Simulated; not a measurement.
## Pb2Au (Anyuiite): the effect of functional

Pb2Au (Anyuiite):

```
CELL_PARAMETERS angstrom
-3.65500 3.65500 2.82200
3.65500 -3.65500 2.82200
3.65500 3.65500 -2.82200
ATOMIC_POSITIONS crystal
Pb 0.33300 0.16700 0.50000
Pb 0.83300 0.33300 0.16600
Pb 0.66700 0.83300 0.50000
Pb 0.16700 0.66700 0.83400
Au 0.25000 0.25000 0.00000
Au 0.75000 0.75000 0.00000
```

Alike in all runs:

```yaml
Program: an electronic-structure code
Task: band structure
Potentials_or_basis: all-electron LAPW, scalar-relativistic
Cutoff: 242 eV (chosen from the basis error)
Basis_error_allowed: 0.002 eV/atom
k_mesh: 6 × 6 × 6
Occupations: fermi-dirac, width 0.05 eV
Spin: no spin polarisation
```

```csv
functional,pressure (GPa),largest force (eV/Å)
PBEsol,?,?
LDA,-0.9,0.40
r2SCAN,3.8,0.50
```

Question: What does the run with functional PBEsol give?

Answer: Pressure 1.4 GPa; largest force 0.46 eV/Å.

Cost: 3 timed runs behind this (inputs of 6 atoms) took 31 to 36 s of wall time each, on 4 threads of Intel Xeon 6975P-C (Granite Rapids). The hosts were shared with other jobs. The program was a development build.
